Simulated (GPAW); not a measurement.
# BaFeO3 (Pm-3m) in GPAW: a series of runs

Aim: see how the results for BaFeO3 move with the level of theory and the settings. Levels: PBEsol, LDA. Tasks: band structure, single point.

All numbers are computed with GPAW 26.7.0; they aren't measurements. Logs are shortened: lines on timing, memory, paths and dates and some standing lists are left out, and cuts for length are marked. The log counts tension as positive stress, the text compression.

## Step 1: The crystal as given

Symmetry: Pm-3m, No. 221, cubic system. The conventional cell has a = 4.020 Å, b = 4.020 Å, c = 4.020 Å, α = 90.00°, β = 90.00°, γ = 90.00°. Around Ba (site symmetry m-3m) lie 12 O at 2.84 Å. Fe (site symmetry m-3m) is surrounded by 6 O at 2.01 Å. Around O (site symmetry 4/mmm) lie 2 Fe at 2.01 Å.

## Step 2: Band structure, PBEsol, collinear spin, ferromagnetic start

Contents of run.py:

```python
from ase import Atoms
from ase.dft.bandgap import bandgap
from ase.io import write
from ase.units import GPa
from gpaw import GPAW, PW, setup_paths

setup_paths.insert(0, '.')

atoms = Atoms(['Ba', 'Fe', 'O', 'O', 'O'],
              cell=[[4.02, 0.0, 0.0],
                    [0.0, 4.02, 0.0],
                    [0.0, 0.0, 4.02]],
              scaled_positions=[[0.0, 0.0, 0.0],
                                [0.5, 0.5, 0.5],
                                [0.5, 0.0, 0.5],
                                [0.0, 0.5, 0.5],
                                [0.5, 0.5, 0.0]],
              pbc=True)
atoms.set_initial_magnetic_moments([0.0, 3.0, 0.0, 0.0, 0.0])

calc = GPAW(mode=PW(800),
            xc='PBEsol',
            kpts={'size': (6, 6, 6), 'gamma': True},
            occupations={'name': 'fermi-dirac', 'width': 0.05},
            nbands=33,
            convergence={'density': 1e-05, 'energy': 1e-05},
            maxiter=150,
            txt='gpaw.txt')
atoms.calc = calc
energy = atoms.get_potential_energy()
forces = atoms.get_forces()
stress = atoms.get_stress()
calc.write('gs.gpw')
write('result.traj', atoms)
print(f'Energy: {energy:.6f} eV')
print('Forces (eV/A):')
print(forces.round(4))
print('Stress (GPa):', (stress / GPa).round(3))
print('Moments:', calc.get_magnetic_moments().round(3))
print('Fermi level:', round(calc.get_fermi_level(), 4), 'eV')
print(f'Gap: {bandgap(calc)[0]:.4f} eV, direct: {bandgap(calc, direct=True)[0]:.4f} eV')

path = atoms.cell.bandpath('GXMGRX,MR', npoints=80, eps=1e-4)
bs_calc = calc.fixed_density(kpts=path, symmetry='off', nbands=49,
                             convergence={'bands': 'CBM+6.0', 'eigenstates': 1e-6}, txt='bands.txt')
bs = bs_calc.band_structure()
bs.write('bs.json')
print(f'Gap on the path: {bandgap(bs_calc)[0]:.4f} eV')
```

Potentials or basis: PAW data sets generated in the run's folder for this functional, pw.

On the command line:

```sh
$ gpaw-setup -f PBEsol Ba Fe O
$ OMP_NUM_THREADS=1 python run.py
```

gpaw.txt:

```text
__  _  _
 | _ |_)|_||  |
 |__||  | ||/\| - 26.7.0

Input parameters:
  mode=PW(ecut=800.0),
  convergence={'density': 1e-05, 'energy': 1e-05},
  kpts=MonkhorstPack(size=(6, 6, 6), gamma=True),
  maxiter=150,
  nbands=33,
  occupations=Occupations(name='fermi-dirac', width=0.05),
  xc=XC(name='PBEsol')

Diagonalizing LCAO Hamiltonian
Converting LCAO to pw mode
   .---------.
  /|         |
 * |         |
 | |         |
 |O|   Fe    |
 | .--O------.
 |/    O    /
 Ba--------*

Atoms  # Å, Bohr magnetons
|   | symbol |        x |        y |        z |    initial magnetic moments |
|---|--------|----------|----------|----------|-----------------------------|
| 0 |     Ba | 0.000000 | 0.000000 | 0.000000 | ( 0.0000,  0.0000,  0.0000) |
| 1 |     Fe | 2.010000 | 2.010000 | 2.010000 | ( 0.0000,  0.0000,  3.0000) |
| 2 |      O | 2.010000 | 0.000000 | 2.010000 | ( 0.0000,  0.0000,  0.0000) |
| 3 |      O | 0.000000 | 2.010000 | 2.010000 | ( 0.0000,  0.0000,  0.0000) |
| 4 |      O | 2.010000 | 2.010000 | 0.000000 | ( 0.0000,  0.0000,  0.0000) |

Unit cell  # Å
| periodic |        x |        y |        z |  lengths |    angles |
|----------|----------|----------|----------|----------|-----------|
|      yes | 4.020000 | 0.000000 | 0.000000 | 4.020000 | 90.000000 |
|      yes | 0.000000 | 4.020000 | 0.000000 | 4.020000 | 90.000000 |
|      yes | 0.000000 | 0.000000 | 4.020000 | 4.020000 | 90.000000 |

Number of symmetries: 48
Symmetry operations  # r_c * U_cc + t_c -> r_c
|    | kind |            matrix            |
|----|------|------------------------------|
|  0 |  E   |  1, 0, 0,  0, 1, 0,  0, 0, 1 |
|  1 |  σ   |  1, 0, 0,  0, 1, 0,  0, 0,-1 |
|  2 |  σ   |  1, 0, 0,  0, 0, 1,  0, 1, 0 |
|  3 |  C4  |  1, 0, 0,  0, 0, 1,  0,-1, 0 |
|  4 |  C4  |  1, 0, 0,  0, 0,-1,  0, 1, 0 |
|  5 |  σ   |  1, 0, 0,  0, 0,-1,  0,-1, 0 |
|  6 |  σ   |  1, 0, 0,  0,-1, 0,  0, 0, 1 |
|  7 |  C2  |  1, 0, 0,  0,-1, 0,  0, 0,-1 |
|  8 |  σ   |  0, 1, 0,  1, 0, 0,  0, 0, 1 |
|  9 |  C2  |  0, 1, 0,  1, 0, 0,  0, 0,-1 |
| 10 |  C3  |  0, 1, 0,  0, 0, 1,  1, 0, 0 |
| 11 |  S6  |  0, 1, 0,  0, 0, 1, -1, 0, 0 |
| 12 |  S6  |  0, 1, 0,  0, 0,-1,  1, 0, 0 |
| 13 |  C3  |  0, 1, 0,  0, 0,-1, -1, 0, 0 |
| 14 |  C4  |  0, 1, 0, -1, 0, 0,  0, 0, 1 |
| 15 |  S4  |  0, 1, 0, -1, 0, 0,  0, 0,-1 |
| 16 |  C3  |  0, 0, 1,  1, 0, 0,  0, 1, 0 |
| 17 |  S6  |  0, 0, 1,  1, 0, 0,  0,-1, 0 |
| 18 |  σ   |  0, 0, 1,  0, 1, 0,  1, 0, 0 |
| 19 |  C4  |  0, 0, 1,  0, 1, 0, -1, 0, 0 |
| 20 |  C2  |  0, 0, 1,  0,-1, 0,  1, 0, 0 |
| 21 |  S4  |  0, 0, 1,  0,-1, 0, -1, 0, 0 |
| 22 |  S6  |  0, 0, 1, -1, 0, 0,  0, 1, 0 |
| 23 |  C3  |  0, 0, 1, -1, 0, 0,  0,-1, 0 |
| 24 |  S6  |  0, 0,-1,  1, 0, 0,  0, 1, 0 |
| 25 |  C3  |  0, 0,-1,  1, 0, 0,  0,-1, 0 |
| 26 |  C4  |  0, 0,-1,  0, 1, 0,  1, 0, 0 |
| 27 |  σ   |  0, 0,-1,  0, 1, 0, -1, 0, 0 |
| 28 |  S4  |  0, 0,-1,  0,-1, 0,  1, 0, 0 |
| 29 |  C2  |  0, 0,-1,  0,-1, 0, -1, 0, 0 |
| 30 |  C3  |  0, 0,-1, -1, 0, 0,  0, 1, 0 |
| 31 |  S6  |  0, 0,-1, -1, 0, 0,  0,-1, 0 |
| 32 |  C4  |  0,-1, 0,  1, 0, 0,  0, 0, 1 |
| 33 |  S4  |  0,-1, 0,  1, 0, 0,  0, 0,-1 |
| 34 |  S6  |  0,-1, 0,  0, 0, 1,  1, 0, 0 |
| 35 |  C3  |  0,-1, 0,  0, 0, 1, -1, 0, 0 |
| 36 |  C3  |  0,-1, 0,  0, 0,-1,  1, 0, 0 |
| 37 |  S6  |  0,-1, 0,  0, 0,-1, -1, 0, 0 |
| 38 |  σ   |  0,-1, 0, -1, 0, 0,  0, 0, 1 |
| 39 |  C2  |  0,-1, 0, -1, 0, 0,  0, 0,-1 |
| 40 |  σ   | -1, 0, 0,  0, 1, 0,  0, 0, 1 |
| 41 |  C2  | -1, 0, 0,  0, 1, 0,  0, 0,-1 |
| 42 |  C2  | -1, 0, 0,  0, 0, 1,  0, 1, 0 |
| 43 |  S4  | -1, 0, 0,  0, 0, 1,  0,-1, 0 |
| 44 |  S4  | -1, 0, 0,  0, 0,-1,  0, 1, 0 |
| 45 |  C2  | -1, 0, 0,  0, 0,-1,  0,-1, 0 |
| 46 |  C2  | -1, 0, 0,  0,-1, 0,  0, 0, 1 |
| 47 |  i   | -1, 0, 0,  0,-1, 0,  0, 0,-1 |

BZ-sampling:
  Number of BZ points: 216
  Number of IBZ points: 20

  Monkhorst-Pack size: [6, 6, 6]
  Monkhorst-Pack shift: [0.08333333333333333, 0.08333333333333333, 0.08333333333333333]

K-points  # in reciprocal-cell coordinates
|     |                                coordinates |     weight |
|-----|--------------------------------------------|------------|
|   0 | (  0.00000000,   0.00000000,   0.00000000) | 0.00462963 |
|   1 | (  0.16666667,   0.00000000,   0.00000000) | 0.02777778 |
|   2 | (  0.16666667,   0.16666667,   0.00000000) | 0.05555556 |
|   3 | (  0.16666667,   0.16666667,   0.16666667) | 0.03703704 |
|   4 | (  0.33333333,   0.00000000,   0.00000000) | 0.02777778 |
|   5 | (  0.33333333,   0.16666667,   0.00000000) | 0.11111111 |
|   6 | (  0.33333333,   0.16666667,   0.16666667) | 0.11111111 |
|   7 | (  0.33333333,   0.33333333,   0.00000000) | 0.05555556 |
|   8 | (  0.33333333,   0.33333333,   0.16666667) | 0.11111111 |
|   9 | (  0.33333333,   0.33333333,   0.33333333) | 0.03703704 |
| ... |                                            |            |
|  19 | (  0.50000000,   0.50000000,   0.50000000) | 0.00462963 |

Plane wave coefficients: 3362
Cutoff: 800.0 eV

Spin-components: 2 (collinear spins)
Bands:           33
Projectors:      27
Spin-degeneracy: 1
Datatype:        complex128

Parallelization:
  kpt:    1
  domain: 1
  band:   1

Density:
  Valence electrons: 36.0
  Components: 2
  Grid points: [27 27 27]
  Charge: 0.0  # |e|

Potential:
  Grid points: [27 27 27]

species:
  Ba:
    name:    Barium
    Z:       56.0
    valence: 10
    core:    46
    charge:  0.0  # [|e|]
    compensation charges:
      type: gauss
      rc: 0.37  # [Å]
      lmax: 2
    cutoffs:
      filter: 2.06  # [Å]
      core: 2.33  # [Å]
    projectors
    | kind |    occ | energy [eV] | rcut [Å] |
    |------|--------|-------------|----------|
    |   5s |  2.000 |     -33.673 |    1.164 |
    |   6s |  2.000 |      -3.245 |    1.164 |
    |   5p |  6.000 |     -18.749 |    1.164 |
    |    p |        |       0.000 |    1.164 |
    |    d |        |       0.000 |    1.164 |
    |    d |        |      27.211 |    1.164 |

    Using partial waves for Ba as LCAO basis

  Fe:
    name:    Iron
    Z:       26.0
    valence: 8
    core:    18
    charge:  0.0  # [|e|]
    compensation charges:
      type: gauss
      rc: 0.33  # [Å]
      lmax: 2
    cutoffs:
      filter: 2.06  # [Å]
      core: 2.67  # [Å]
    projectors
    | kind |    occ | energy [eV] | rcut [Å] |
    |------|--------|-------------|----------|
    |   4s |  2.000 |      -5.310 |    1.164 |
    |   4p |  0.000 |      -1.300 |    1.058 |
    |   3d |  6.000 |      -7.529 |    1.058 |
    |    s |        |      21.902 |    1.164 |
    |    p |        |      25.911 |    1.058 |
    |    d |        |      19.682 |    1.058 |

    Using partial waves for Fe as LCAO basis

  O:
    name:    Oxygen
    Z:       8.0
    valence: 6
    core:    2
    charge:  0.0  # [|e|]
    compensation charges:
      type: gauss
      rc: 0.21  # [Å]
      lmax: 2
    cutoffs:
      filter: 1.17  # [Å]
      core: 0.83  # [Å]
    projectors
    | kind |    occ | energy [eV] | rcut [Å] |
    |------|--------|-------------|----------|
    |   2s |  2.000 |     -23.808 |    0.688 |
    |   2p |  4.000 |      -8.972 |    0.598 |
    |    s |        |       3.404 |    0.688 |
    |    p |        |      18.239 |    0.598 |
    |    d |        |       0.000 |    0.619 |

    Using partial waves for O as LCAO basis

Reference energy: -261879.778437  # eV

eigensolver:
  PPCG
  Converge bands: occupied
  niter=2

density mixing:
  MSR1-Mixer
  Pratt-step length: 0.05
  Maximum mixing coefficient: 0.75
  Old densities: 10
  SVD Regularization: 0.005
  Good broyden scale: 1.0
  Trust region scale: 1.0
  Backstep threshold: 4.0
  History deletion threshold: 6.0
  Fourier metric: weight=20.0, sigma=0.015

occupation numbers:
  Fermi-Dirac:
    width: 0.0500  # eV

poisson solver:
  ecut: 6400.0  # eV

xc functional:
  name: PBEsol with 2 nearest neighbor stencil

convergence criteria:
- Maximum integral of absolute [dens]ity change: 1e-05 electrons / valence electron
- Maximum [total energy] change in last 3 cyles: 1e-05 eV / valence electron
- Maximum integral of absolute [eigenst]ate change: 4e-08 eV^2 / valence electron
maximum number of iterations: 150

SCF iterations
|iter     | |      energy | eigst |  dens |  magmom |
|---------|-|-------------|-------|-------|---------|
|iter:   1| |  -41.739999 | +0.30 |       |  +3.0098|
|iter:   2| |  -39.729667 | -1.65 | -0.78 |  +3.0592|
|iter:   3| |  -38.671022 | -0.98 | -0.86 |  +3.3816|
|iter:   4| |  -37.904651 | -1.62 | -0.91 |  +3.3200|
|iter:   5| |  -37.705598 | -2.39 | -1.19 |  +3.4820|
|iter:   6| |  -37.740864 | -2.72 | -1.51 |  +3.8183|
|iter:   7| |  -37.740184 | -4.36 | -2.24 |  +3.8242|
|iter:   8| |  -37.740592 | -4.85 | -2.54 |  +3.8357|
|iter:   9| |  -37.740585 | -5.51 | -2.91 |  +3.8432|
|iter:  10| |  -37.740578c| -6.48 | -3.51 |  +3.8450|
|iter:  11| |  -37.740579c| -8.07c| -4.17 |  +3.8446|
|iter:  12| |  -37.740577c| -7.75c| -4.62 |  +3.8449|
|iter:  13| |  -37.740578c| -7.91c| -4.71 |  +3.8450|
|iter:  14| |  -37.740579c| -9.23c| -5.44c|  +3.8449|

Converged in 14 steps
Energy contributions relative to reference atoms: (reference = -261879.778437)

Energy contributions:
  Kinetic:          15.875320
  Coulomb:         -17.741852
  Zero:              0.787181
  External:          0.000000
  Xc:              -36.654810
  Entropy:          -0.012835
  Spinorbit:         0.000000
  ----------------------------
  Free energy:     -37.746996
  Extrapolated:    -37.740579

dipole moment: (-35.585627, -35.585627, -35.585627)  # |e|*Ang

Total magnetic moment: (0.000000, 0.000000, 3.844907)

Local magnetic moments
|        x |        y |        z |
|----------|----------|----------|
| 0.000000 | 0.000000 | 0.011244 |  # Ba   0
| 0.000000 | 0.000000 | 3.114828 |  # Fe   1
| 0.000000 | 0.000000 | 0.130356 |  # O    2
| 0.000000 | 0.000000 | 0.130356 |  # O    3
| 0.000000 | 0.000000 | 0.130356 |  # O    4

Fermi level: 7.100
Eigenvalues  # (at kpt = [0.000, 0.000, 0.000])
| band index |      eig [eV] | occ [0-1] |      eig [eV] | occ [0-1] |
|------------|---------------|-----------|---------------|-----------|
|          0 |       -17.812 |     1.000 |       -17.794 |     1.000 |
|        ... |               |           |               |           |
|         12 |         3.644 |     1.000 |         5.935 |     1.000 |
|         13 |         4.700 |     1.000 |         6.738 |     0.999 |
|         14 |         4.700 |     1.000 |         6.738 |     0.999 |
|         15 |         5.525 |     1.000 |         6.738 |     0.999 |
|         16 |         5.525 |     1.000 |         6.879 |     0.988 |
|         17 |         5.525 |     1.000 |         6.879 |     0.988 |
[... 8 lines left out ...]
|         26 |        14.910 |     0.000 |        15.077 |     0.000 |
|         27 |        17.153 |     0.000 |        17.901 |     0.000 |
|        ... |               |           |               |           |
|         32 |        25.568 |     0.000 |        26.092 |     0.000 |

No gap
No difference between direct/indirect transitions

Forces  # eV/Ang
|        x |        y |        z |
|----------|----------|----------|
| -0.00000 |  0.00000 |  0.00000 |  # Ba   0
|  0.00000 |  0.00000 |  0.00000 |  # Fe   1
|  0.00000 |  0.00000 | -0.00000 |  # O    2
|  0.00000 |  0.00000 |  0.00000 |  # O    3
| -0.00000 | -0.00000 |  0.00000 |  # O    4

Stress tensor  # eV/Ang^3
|        x |        y |        z |
|----------|----------|----------|
| 0.065259 | 0.000000 | 0.000000 |
| 0.000000 | 0.065259 | 0.000000 |
| 0.000000 | 0.000000 | 0.065259 |

# Writing to gs.gpw (mode='')
```

Run time: 2.3 min. Hardware: 1 thread of AMD EPYC 9R45 (Zen 5), shared host; peak memory 0.82 GiB.

Results:

```
Free energy             : -37.7470 eV
Pressure                : -10.5 GPa
Band gap along the path : none (metal or under the smearing width)
Net moment              : 3.84 μB per cell
Site moments            : Ba +0.01; Fe +3.11; O +0.13 μB
```

Levels at the corners of the path, in eV from the Fermi level:
Spin up:
| point | band 18 | band 19 | band 20 | band 21 | band 22 | band 23 |
| --- | --- | --- | --- | --- | --- | --- |
| Γ | -1.57 | -0.70 | -0.70 | -0.70 | 4.80 | 4.80 |
| X | -1.38 | -0.72 | -0.72 | 0.02 | 6.70 | 7.26 |
| M | -1.16 | -1.16 | -0.63 | 2.10 | 7.49 | 7.81 |
| Γ | -1.57 | -0.70 | -0.70 | -0.70 | 4.80 | 4.80 |
| R | -0.56 | -0.56 | 2.11 | 2.11 | 6.30 | 6.30 |
| X | -1.38 | -0.72 | -0.72 | 0.02 | 6.70 | 7.26 |
| M | -1.16 | -1.16 | -0.63 | 2.10 | 7.49 | 7.81 |
| R | -0.56 | -0.56 | 2.11 | 2.11 | 6.30 | 6.30 |
Spin down:
| point | band 13 | band 14 | band 15 | band 16 | band 17 | band 18 | band 19 | band 20 |
| --- | --- | --- | --- | --- | --- | --- | --- | --- |
| Γ | -1.17 | -0.36 | -0.36 | -0.36 | -0.22 | -0.22 | -0.22 | 0.63 |
| X | -2.11 | -1.97 | -1.07 | -1.07 | -0.17 | 0.64 | 1.20 | 1.20 |
| M | -2.84 | -1.01 | -1.01 | -0.19 | 1.11 | 1.11 | 1.25 | 1.28 |
| Γ | -1.17 | -0.36 | -0.36 | -0.36 | -0.22 | -0.22 | -0.22 | 0.63 |
| R | -2.63 | -0.11 | -0.11 | -0.11 | 1.56 | 1.56 | 1.56 | 3.97 |
| X | -2.11 | -1.97 | -1.07 | -1.07 | -0.17 | 0.64 | 1.20 | 1.20 |
| M | -2.84 | -1.01 | -1.01 | -0.19 | 1.11 | 1.11 | 1.25 | 1.28 |
| R | -2.63 | -0.11 | -0.11 | -0.11 | 1.56 | 1.56 | 1.56 | 3.97 |

Caveat: spin-orbit coupling is left out, which moves the levels of the heavy elements; a cell with one magnetic atom can't hold antiferromagnetic order, which such compounds often take; semilocal functionals often make such compounds metallic where correlation or magnetic order opens a gap, which also shifts bond lengths.

## Step 3: Band structure, LDA, collinear spin, ferromagnetic start

Changes to run.py since step 2:

```diff
@@ -4,5 +4,3 @@
 from ase.units import GPa
-from gpaw import GPAW, PW, setup_paths
-
-setup_paths.insert(0, '.')
+from gpaw import GPAW, PW
 
@@ -21,3 +19,3 @@
 calc = GPAW(mode=PW(800),
-            xc='PBEsol',
+            xc='LDA',
             kpts={'size': (6, 6, 6), 'gamma': True},
```

Potentials or basis: the program's PAW data sets (release 1.2.1) made for this functional, pw.

On the command line:

```sh
$ OMP_NUM_THREADS=1 python run.py
```

Wall time 2.1 min (1 thread of AMD EPYC 9R45 (Zen 5), shared host); peak memory 0.82 GiB.

Results (log left out):

* Free energy: -39.8694 eV
* Pressure: -16.0 GPa
* Band gap along the path: none (metal or under the smearing width)
* Net moment: 3.83 μB per cell
* Site moments: Ba +0.01; Fe +3.03; O +0.14 μB

Levels at the corners of the path, in eV from the Fermi level:
Spin up:
| point | band 18 | band 19 | band 20 | band 21 | band 22 | band 23 |
| --- | --- | --- | --- | --- | --- | --- |
| Γ | -1.61 | -0.75 | -0.75 | -0.75 | 4.75 | 4.75 |
| X | -1.44 | -0.70 | -0.70 | 0.06 | 6.21 | 6.21 |
| M | -1.11 | -1.11 | -0.67 | 2.09 | 6.20 | 6.20 |
| Γ | -1.61 | -0.75 | -0.75 | -0.75 | 4.75 | 4.75 |
| R | -0.60 | -0.60 | 2.10 | 2.10 | 6.14 | 6.14 |
| X | -1.44 | -0.70 | -0.70 | 0.06 | 6.21 | 6.21 |
| M | -1.11 | -1.11 | -0.67 | 2.09 | 6.20 | 6.20 |
| R | -0.60 | -0.60 | 2.10 | 2.10 | 6.14 | 6.14 |
Spin down:
```csv
point,band 12,band 13,band 14,band 15,band 16,band 17,band 18,band 19,band 20,band 21
Γ,-1.20,-1.20,-0.38,-0.38,-0.38,-0.37,-0.37,-0.37,0.55,0.55
X,-2.18,-2.15,-2.01,-1.09,-1.09,-0.32,0.56,1.09,1.09,2.19
M,-2.91,-2.91,-1.04,-1.04,-0.23,0.99,0.99,1.11,1.21,3.91
Γ,-1.20,-1.20,-0.38,-0.38,-0.38,-0.37,-0.37,-0.37,0.55,0.55
R,-2.69,-2.69,-0.15,-0.15,-0.15,1.44,1.44,1.44,3.92,3.92
X,-2.18,-2.15,-2.01,-1.09,-1.09,-0.32,0.56,1.09,1.09,2.19
M,-2.91,-2.91,-1.04,-1.04,-0.23,0.99,0.99,1.11,1.21,3.91
R,-2.69,-2.69,-0.15,-0.15,-0.15,1.44,1.44,1.44,3.92,3.92
```

Caveat: spin-orbit coupling is left out, which moves the levels of the heavy elements; a cell with one magnetic atom can't hold antiferromagnetic order, which such compounds often take; semilocal functionals often make such compounds metallic where correlation or magnetic order opens a gap, which also shifts bond lengths.

[end of part 1 of 2]
